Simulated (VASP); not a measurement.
Runs of VASP 6.6.1 on TaSe2. Symmetry: P-3m1, No. 164, trigonal system. Conventional cell: a = 3.510 Å, b = 3.510 Å, c = 6.600 Å, α = 90.00°, β = 90.00°, γ = 120.00°. Ta (site symmetry -3m) is surrounded by 6 Se at 2.60 Å. Se (site symmetry 3m) has 3 Ta at 2.60 Å as nearest neighbours. The cell is a database's computed one.

| level | gap on the mesh (eV) | pressure (GPa) | relaxed volume (Å³/atom) |
| --- | --- | --- | --- |
| BEEF-vdW | none | 0.0 | (c) |
| vdW-DF2 | none | 0.0 | 25.22 |
| vdW-DF-cx | none | 0.0 | 21.28 |
| optPBE-vdW | none | 0.0 | (a) |
| optB88-vdW | none | 0.0 | 22.46 |
| optB86b-vdW | none | 0.0 | 21.80 |
| vdW-DF | none | 0.0 | 24.59 |
| rev-vdW-DF2 | none | 0.0 | (b) |

Alike in all rows: task relaxation of cell and atoms; potentials or basis VASP PAW PBE potentials, release 64 (Ta_pv, Se); no spin polarisation; cell relaxed; k mesh 9 × 9 × 4; cutoff (eV) 600; smearing fermi-dirac 0.05 eV.

**Question.** Fill in the values left out.

**Answer.** (a) 23.17; (b) 21.78; (c) 23.74.

Caveats: the PAW data sets were made with another functional, which shifts forces and pressure a little.

A k mesh can miss the band edges, and the runs leave out spin-orbit coupling on Se, Ta.

A gap of «none» marks a metal or a gap under the smearing width.

Cost: 8 timed runs behind this (inputs of 3 atoms) took 5.8 to 16 min of wall time each (median 9.4 min), on one MPI rank of Intel Xeon 6975P-C (Granite Rapids). Among them: BEEF-vdW cell relaxation, 5.8 min; optB88-vdW cell relaxation, 8.3 min; optPBE-vdW cell relaxation, 10 min; vdW-DF-cx cell relaxation, 16 min. This isn't a like-for-like benchmark. The hosts were shared with other jobs, which can slow a run.
